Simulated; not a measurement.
A run of the program is set up as follows.

input.yaml

```yaml
crystal:
  lattice:
    - [-1.813012, 1.813012, 7.264464]
    - [1.813012, -1.813012, 7.264464]
    - [1.813012, 1.813012, -7.264464]
  atoms:
    - { symbol: Tl, position: [0.0, 0.0, 0.0] }
    - { symbol: Fe, position: [0.25, 0.75, 0.5] }
    - { symbol: Fe, position: [0.75, 0.25, 0.5] }
    - { symbol: S, position: [0.352717, 0.352717, 0.0] }
    - { symbol: S, position: [0.647283, 0.647283, 0.0] }
hamiltonian:
  xc: pbe
  pseudopotentials: { kind: paw }
magnetization:
  spin_polarized: true
  initial_magnetization: 0.0
  spin_locking: { lock_magnetization: hard }
kpoints:
  mp_grid: { grid: [9, 9, 9] }
scf:
  occupations: { method: fermi_dirac, width: 0.05 }
  lower_state_search: "off"
output:
  forces: true
  stress: true
  eigenvalues: true
```

Potentials or basis: built-in PAW.

Command:

```bash
$ dft run input.yaml --threads 2 --pin off --max-ram 5632MiB --backend cpu --events-out ev --progress --plain --runs-dir out
```

Problem. What does it give for the pressure?

Solution. -9.4 GPa.

Problem. Predict the largest force.

Solution. 3.038 eV/Å.

Forces on the atoms (eV/Å):
```
Tl   0.000  0.000  0.000
Fe   0.000  0.000  0.000
Fe   0.000  0.000  0.000
S    0.000  0.000 -3.038
S    0.000  0.000  3.038
```

Caveat: the total moment is fixed, so each spin has its own Fermi level; forces of over 1 eV/Å show positions far from the minimum, so gaps and moduli don't describe the material at rest; the thresholds are loose for stress. Spin-orbit coupling is left out, which matters for the levels of Tl.

Timing: the PBE single point behind this (5 atoms in its input) took 11 s (wall time) on 2 threads of Arm Neoverse V1, with a peak memory of 0.59 GiB. The host was shared, and the program was a development build.
